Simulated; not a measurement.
Trial inputs on ZnNi

The reference input for the program (plane-wave DFT with PAW):

```yaml
crystal:
  lattice:
    - [2.7541809127, 0.0, 0.0]
    - [0.0, 2.7541809127, 0.0]
    - [0.0, 0.0, 3.214]
  atoms:
    - { symbol: Zn, position: [0.5, 0.5, 0.5] }
    - { symbol: Ni, position: [0.0, 0.0, 0.0] }
basis:
  ecutwfc: 420
kpoints:
  mp_grid: { grid: [6, 6, 4] }
hamiltonian:
  xc: pbe
scf:
  occupations: { method: gaussian, width: 0.1 }
output:
  forces: true
  stress: true
  eigenvalues: true
```

Command:

```bash
dft run input.yaml --threads 1 --pin off --max-ram 1331MiB --backend cpu --events-out ev --progress --plain --runs-dir out
```

The run converges in 6 SCF iterations on 30 irreducible k-points: pressure -1.54 GPa, no gap.

The inputs are trials, many of them unsound on purpose. Their numbers show the effect of the settings and aren't properties of the material. Each trial's input is given as a difference from the reference's; energies are extrapolated to zero smearing where there is one, and pressure is positive in compression. Charged cells sit in a uniform background, and their pressures hang on that convention.

**Question.** Trial 1 (one atom moved):

```diff
 crystal:
   atoms:
-    - { symbol: Zn, position: [0.5, 0.5, 0.5] }
+    - { symbol: Zn, position: [0.5, 0.5, 0.5622277536] }
```

How does this run end?

**Answer.** The run converges in 6 SCF iterations on 30 irreducible k-points: energy 67.1 meV per atom above the reference, pressure 1.73 GPa, largest force 1.354 eV/Å, no gap.

**Question.** Trial 2:

```diff
+total_charge: 2
 basis:
-  ecutwfc: 420
+  ecutwfc: 170
+  ecutrho_ratio: 6
 kpoints:
-  mp_grid: { grid: [6, 6, 4] }
+  mp_grid: { grid: [6, 6, 6] }
 hamiltonian:
-  xc: pbe
+  xc: rpbe
 scf:
-  occupations: { method: gaussian, width: 0.1 }
+  occupations: { method: fermi_dirac, width: 0.056 }
```

What does the program give?

**Answer.** The run converges in 11 SCF iterations on 40 irreducible k-points: pressure 40.74 GPa (with the neutralising background of the charged cell) (unreliable at so low a cutoff), no gap. It warns that the cutoff lies under the recommended one, 420 eV for these potentials.

**Question.** Trial 3:

```diff
 crystal:
+  symmetry: { detect: true }
 kpoints:
-  mp_grid: { grid: [6, 6, 4] }
+  mp_grid: { grid: [4, 4, 4] }
 scf:
+  lower_state_search: "off"
```

What happens?

**Answer.** The run converges in 6 SCF iterations on 18 irreducible k-points: energy 25.0 meV per atom above the reference, pressure -1.03 GPa, no gap.

**Question.** Trial 4:

```diff
 basis:
+  precision: f64
 kpoints:
-  mp_grid: { grid: [6, 6, 4] }
+  mp_grid: { kspacing: 0.66 }
 hamiltonian:
-  xc: pbe
+  xc: blyp
 scf:
+  mixing: { ndim: 6, preconditioner: kerker_dos }
+  initial_density: { chi_scale: 0, normalization: atom }
+  algorithm: direct_min
+  max_iter: 80
+  convergence: { dr2_threshold: "1e-6 eV" }
```

What happens?

**Answer.** The run converges in 6 SCF iterations on 12 irreducible k-points: pressure 6.20 GPa, no gap. It warns that the SCF threshold is loose for the forces; that the SCF threshold is loose for the stress.

**Question.** Trial 5:

```diff
 crystal:
   atoms:
-    - { symbol: Ni, position: [0.0, 0.0, 0.0] }
+    - { symbol: Ni, position: [0.0, 0.0, 0.0], spin: -2.0 }
 basis:
-  ecutwfc: 420
+  ecutwfc: 270
 scf:
+  lower_state_search: "off"
+  max_iter: 58
 output:
+  populations: true
+magnetization:
+  spin_polarized: true
+  initial_magnetization: -0.5
+  spin_locking: { lock_magnetization: hard }
```

How does this run end?

**Answer.** The run converges in 15 SCF iterations on 30 irreducible k-points: energy 882 meV per atom above the reference, pressure 3.77 GPa, no gap, cell moment -0.50 μB. It warns that the cutoff lies under the recommended one, 420 eV for these potentials; that the SCF threshold is loose for the stress.

**Question.** Trial 6:

```diff
-basis:
-  ecutwfc: 420
+basis: {}
 kpoints:
-  mp_grid: { grid: [6, 6, 4] }
+  mp_grid: { grid: [2, 2, 1] }
 hamiltonian:
+  hubbard: { sites: [{ species: Ni, l: d, u: 3.3, j: 0.63 }] }
 scf:
+  algorithm: direct_min
+  max_iter: 82
+magnetization:
+  spin_polarized: true
+  initial_magnetization: 0.0
+  spin_locking: { lock_magnetization: hard }
```

What happens?

**Answer.** The run converges in 9 SCF iterations on 3 irreducible k-points: pressure 2.45 GPa, no gap, cell moment 0.00 μB. It warns that the count of filled bands differs between k-points; that no starting moments were given; that the state wasn't tested for a lower one; that the SCF threshold is loose for the stress. Under a U the state reached may not be the lowest.

**Question.** Trial 7:

```diff
 kpoints:
-  mp_grid: { grid: [6, 6, 4] }
+  mp_grid: { grid: [6, 4, 5] }
```

What does the program give?

**Answer.** The run converges in 6 SCF iterations on 36 irreducible k-points: energy 18.1 meV per atom above the reference, pressure -1.29 GPa, no gap. It warns that the mesh lowers the symmetry.

**Question.** Trial 8 (strained):

```diff
 crystal:
   lattice:
-    - [2.7541809127, 0.0, 0.0]
-    - [0.0, 2.7541809127, 0.0]
-    - [0.0, 0.0, 3.214]
+    - [2.4909433615, 0.0757856081, 0.0421170863]
+    - [0.0757856081, 2.7444218229, 0.0837922368]
+    - [0.0491486652, 0.0977816119, 3.2816933887]
 hamiltonian:
-  xc: pbe
+  xc: lda
 scf:
+  max_iter: 300
```

What does the program give?

**Answer.** The run converges in 6 SCF iterations on 76 irreducible k-points: pressure -0.37 GPa, no gap.

Wall-clock times with 2 atoms in the input: RPBE single point, 1.8 s; PBE single point (5 runs), 1.4 to 4.2 s each; LDA single point, 3.5 s; BLYP single point, 4.4 s; PBE+U single point, 6.3 s. They ran on one thread (processor not recorded). Each time covers all that its run computed. The program was a development build.
